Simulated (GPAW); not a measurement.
Set up this calculation in GPAW 26.7.0, as an ASE script.

| Item | Value |
| --- | --- |
| Task | relaxation of cell and atoms |
| Functional | PBEsol |
| Potentials or basis | PAW data sets generated in the run's folder for this functional |
| Cutoff | 600 eV |
| Basis | pw |
| k mesh | 10 × 10 × 10 |
| Occupations | fermi-dirac, width 0.05 eV |
| Spin | no spin polarisation |
| Target pressure | 10 GPa |
| Maxiter | 150 |
| Optimizer | BFGS |
| Fmax | 0.02 eV/Å |
| Max steps | 60 |
| Target pressure | 10 GPa |
| Convergence | density=1e-05 forces=0.0001 |

Crystal: Hf.

```
Hf
1.0
     0.00000    2.22000    2.22000
     2.22000    0.00000    2.22000
     2.22000    2.22000    0.00000
Hf
1
Direct
  0.00000 0.00000 0.00000
```

This isn't the form of Hf at room conditions, which is hcp.

One way to write it, as run:

run.py

```python
from ase import Atoms
from ase.filters import FrechetCellFilter
from ase.io import write
from ase.optimize import BFGS
from ase.units import GPa
from gpaw import GPAW, PW, setup_paths

setup_paths.insert(0, '.')

atoms = Atoms(['Hf'],
              cell=[[0.0, 2.22, 2.22],
                    [2.22, 0.0, 2.22],
                    [2.22, 2.22, 0.0]],
              scaled_positions=[[0.0, 0.0, 0.0]],
              pbc=True)

calc = GPAW(mode=PW(600),
            xc='PBEsol',
            kpts={'size': (10, 10, 10), 'gamma': True},
            occupations={'name': 'fermi-dirac', 'width': 0.05},
            nbands=14,
            convergence={'density': 1e-05, 'forces': 0.0001},
            maxiter=150,
            txt='gpaw.txt')
atoms.calc = calc
opt = BFGS(FrechetCellFilter(atoms, scalar_pressure=10 * GPa), trajectory='relax.traj', logfile='-')
done = opt.run(fmax=0.02, steps=60)
calc.write('gs.gpw')
write('result.traj', atoms)
print('Converged:', done)
print('Cell:', atoms.cell.cellpar().round(4))
print('Volume:', round(atoms.get_volume(), 4))
print(atoms.get_scaled_positions().round(5))
```

Potentials or basis: PAW data sets generated in the run's folder for this functional, pw.

Run with:

```bash
$ gpaw-setup -f PBEsol Hf
$ OMP_NUM_THREADS=1 python run.py
```

It gave:

```yaml
Relaxed_volume: 20.04 Å³/atom
Relaxed_cell: a = 3.049 Å, b = 3.049 Å, c = 3.049 Å, α = 60.00°, β = 60.00°, γ = 60.00°
Space_group_after_relaxing_to_0.05_Å: Fm-3m (No. 225)
Energy_change_on_relaxing_the_enthalpy_is_what_falls: +46.1 meV/atom
Ionic_steps: 4
Pressure_after_relaxing: 10.0 GPa
Band_gap_on_the_k_mesh: none (metal or under the smearing width)
```

Caveat: the real-space grid changes only in steps as the cell moves.

It took 76 s on 1 thread of Intel(R) Xeon(R) Platinum 8175M CPU @ 2.50GHz (Skylake/Cascade Lake), with other jobs on the host, peak memory 0.17 GiB.
